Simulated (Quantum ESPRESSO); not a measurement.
Zn: equation of state with LDA

Zn:

```xyz
1
Lattice="-1.5690 1.5690 1.5690 1.5690 -1.5690 1.5690 1.5690 1.5690 -1.5690" Properties=species:S:1:pos:R:3 pbc="T T T"
Zn    0.0000    0.0000    0.0000
```

This isn't the form of Zn at room conditions, which is hcp.

- Program: Quantum ESPRESSO 7.5
- Task: equation of state
- Functional: LDA
- Potentials or basis: GBRV 1.5 LDA
- Cutoff: 762 eV
- Density cutoff: 6095 eV
- k mesh: 12 × 12 × 12
- Occupations: fermi-dirac, width 0.05 eV
- Spin: no spin polarisation

```
Equilibrium volume : 13.65 Å³/atom (rough: see the caveat)
Bulk modulus       : 91 GPa (rough)
```

Energy against volume, from the lowest point:
| volume (Å³/atom) | energy (meV/atom) |
| --- | --- |
| 14.524 | 0.00 |
| 14.833 | 10.55 |
| 15.142 | 23.32 |
| 15.451 | 38.18 |
| 15.760 | 54.71 |
| 16.069 | 72.74 |
| 16.378 | 92.01 |

All runs of the series together: 40 s on 2 threads of Arm Neoverse V1, on a shared host.

Caveat: the minimum lies near or beyond the end of the volumes run.
